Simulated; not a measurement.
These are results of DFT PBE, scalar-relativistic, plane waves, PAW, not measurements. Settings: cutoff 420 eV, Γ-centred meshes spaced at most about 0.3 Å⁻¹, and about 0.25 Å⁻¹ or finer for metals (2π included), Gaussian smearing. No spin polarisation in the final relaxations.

These are static total energies at zero pressure. Lower structures may exist.

Question: Order these relaxed structures of Sn4P3 by energy, lowest first, with the energy over the lowest of them.
A.

```cif
data_structure
_symmetry_space_group_name_H-M 'R-3m:H'
_symmetry_Int_Tables_number 166
_cell_length_a 4.0110
_cell_length_b 4.0110
_cell_length_c 36.0339
_cell_angle_alpha 90.000
_cell_angle_beta 90.000
_cell_angle_gamma 120.000
_cell_volume 502.04
loop_
_atom_site_label
_atom_site_type_symbol
_atom_site_symmetry_multiplicity
_atom_site_Wyckoff_symbol
_atom_site_fract_x
_atom_site_fract_y
_atom_site_fract_z
_atom_site_occupancy
Sn1 Sn 6 c 0.00000 0.00000 0.71015 1
Sn2 Sn 6 c 0.00000 0.00000 0.86698 1
P1 P 3 a 0.00000 0.00000 0.00000 1
P2 P 6 c 0.66667 0.33333 0.90476 1
```

B.

```cif
data_structure
_symmetry_space_group_name_H-M 'Cmmm'
_symmetry_Int_Tables_number 65
_cell_length_a 7.4606
_cell_length_b 7.5971
_cell_length_c 6.9724
_cell_angle_alpha 90.000
_cell_angle_beta 90.000
_cell_angle_gamma 90.000
_cell_volume 395.19
loop_
_atom_site_label
_atom_site_type_symbol
_atom_site_symmetry_multiplicity
_atom_site_Wyckoff_symbol
_atom_site_fract_x
_atom_site_fract_y
_atom_site_fract_z
_atom_site_occupancy
Sn1 Sn 8 n 0.50000 0.21588 0.74373 1
P1 P 4 g 0.31642 0.00000 0.00000 1
P2 P 2 a 0.00000 0.00000 0.00000 1
```

C.

```cif
data_structure
_symmetry_space_group_name_H-M 'P4/mmm'
_symmetry_Int_Tables_number 123
_cell_length_a 4.2375
_cell_length_b 4.2375
_cell_length_c 9.6833
_cell_angle_alpha 90.000
_cell_angle_beta 90.000
_cell_angle_gamma 90.000
_cell_volume 173.88
loop_
_atom_site_label
_atom_site_type_symbol
_atom_site_symmetry_multiplicity
_atom_site_Wyckoff_symbol
_atom_site_fract_x
_atom_site_fract_y
_atom_site_fract_z
_atom_site_occupancy
Sn1 Sn 4 i 0.50000 0.00000 0.78207 1
P1 P 2 e 0.50000 0.00000 0.50000 1
P2 P 1 a 0.00000 0.00000 0.00000 1
```

D.

```cif
data_structure
_symmetry_space_group_name_H-M 'R3m:H'
_symmetry_Int_Tables_number 160
_cell_length_a 7.1682
_cell_length_b 7.1682
_cell_length_c 19.4449
_cell_angle_alpha 90.000
_cell_angle_beta 90.000
_cell_angle_gamma 120.000
_cell_volume 865.28
loop_
_atom_site_label
_atom_site_type_symbol
_atom_site_symmetry_multiplicity
_atom_site_Wyckoff_symbol
_atom_site_fract_x
_atom_site_fract_y
_atom_site_fract_z
_atom_site_occupancy
Sn1 Sn 9 b 0.50130 0.49870 0.20663 1
Sn2 Sn 3 a 0.33333 0.66667 0.31968 1
P1 P 3 a 0.66667 0.33333 0.11728 1
P2 P 3 a 0.66667 0.33333 0.29070 1
P3 P 3 a 0.33333 0.66667 0.12313 1
```

Answer: A (0 meV/atom), B (271 meV/atom), C (442 meV/atom), D (657 meV/atom). Forms: A R-3m; B Cmmm; C P4/mmm; D R3m. Counting P atoms around Sn (those within 1.25 times the shortest such distance or 1.15 times the sum of covalent radii; a plus sign parts nearer from farther groups; a slash parts the counts of unlike sites): A has Sn 3/6; B has Sn 3; C has Sn 1+2; D has Sn 1/3. B holds P–P units of three or more atoms (shortest 2.36 Å) (bonds between like non-metal atoms; other contacts aren't counted).

In R-3m, Cmmm, P4/mmm, R3m an odd number of electrons in the primitive cell allows no gap without spin; a larger cell or a magnetic state could open one. A magnetic state wasn't ruled out in cells without spin, among them R-3m, Cmmm, P4/mmm, R3m. The R-3m cell at 23.9 Å³/atom was relaxed from a Materials Project cell. Cells relaxed within their symmetry can be saddle points. Some structure types and database cells were kept out of the candidates from the start, so a known form may be missing.

Run times: 4 of the runs behind this (PBE cell relaxation; inputs of 7 atoms) took 2.6 to 12 min of wall time each, on one thread of Intel Xeon at 2.7 GHz. Launch command: `dft run input.yaml --threads 1 --pin off --max-ram 2560MiB --backend cpu --events-out ev --progress --plain --runs-dir out`. The hosts were shared with other jobs. The program was a development build.
